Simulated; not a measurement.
NaPH4O5: 17O NMR of the central transition

Cell: a computed structure from the Materials Project (it need not be an observed phase).

Space group Pna2_1 (No. 33); a = 7.6463, b = 7.8771, c = 7.5565 Å.

```csv
site,Wyckoff,site symmetry,x,y,z
Na,4a,1,0.5041,0.4855,0.9835
H5,4a,1,0.1898,0.7283,0.2115
H7,4a,1,0.7844,0.3392,0.3412
H9,4a,1,0.2766,0.9051,0.2280
H12,4a,1,0.9482,0.6034,0.4638
P,4a,1,0.3800,0.8787,0.7455
O25,4a,1,0.7730,0.0004,0.2354
O26,4a,1,0.5707,0.1971,0.0555
O27,4a,1,0.1618,0.8509,0.2124
O28,4a,1,0.8377,0.7873,0.8564
O30,4a,1,0.0480,0.5465,0.8270
```

One atom of each set is listed.

Method: Kohn–Sham DFT, PBE, plane waves and PAW, scalar-relativistic, 420 eV cutoff, Γ-centred 3×3×3 k-points, Fermi–Dirac smearing 0.02 eV.

17O has I = 5/2 and Q = -25.58 mb (Pyykkö 2018); at 16.4 T its Larmor frequency is ν₀ = 94.7 MHz. Only the quadrupole interaction is simulated: positions count from each site's isotropic chemical shift, and shift anisotropy, dipolar and J coupling are left out, though they dominate static lines narrower than about 10 kHz.

Problem. What does the 17O spectrum (static powder) show for each site?

Solution. 

```
site                                                    first shell  C_Q (MHz)     η  P_Q (MHz)  δ_QIS (ppm)  breadth (kHz)
 O25         1 P at 1.51 Å; also 1 H at 1.92 Å, 2 Na at 2.54–2.60 Å      -4.86  0.17       4.88        -16.0           8.98
 O26  1 H at 1.02 Å, 1 P at 1.60 Å, angle 112°; also 1 Na at 2.39 Å      -6.80  0.98       7.82        -40.9           29.0
 O27       2 H at 0.98–0.99 Å, angle 103°; also 2 Na at 2.47–2.63 Å       8.64  0.78       9.48        -60.2           42.2
 O28  1 H at 1.03 Å, 1 P at 1.59 Å, angle 117°; also 1 Na at 2.40 Å      -7.19  0.81       7.94        -42.2           29.7
 O30                         1 P at 1.54 Å; also 3 H at 1.57–1.90 Å      -5.37  0.30       5.45        -19.9           12.1
```

δ_QIS = −(ν_Q²/30ν₀²)[I(I+1) − 3/4](1 + η²/3) × 10⁶ ppm with ν_Q = 3|C_Q|/[2I(2I−1)]; it falls as 1/B₀² in ppm, and the breadth as 1/B₀ in kHz.

At O25 and O30 V_zz points along its bond to P (within 1°) in each case.

Time and hardware: the run behind this (44 atoms in its input) took 1.7 min on one thread of Arm Neoverse V1. Launch command: `dft run input.yaml --threads 1 --pin off --max-ram 2560MiB --backend cpu --events-out ev --progress --plain --runs-dir out`. The host was shared, so the time is rough. The program was a development build.
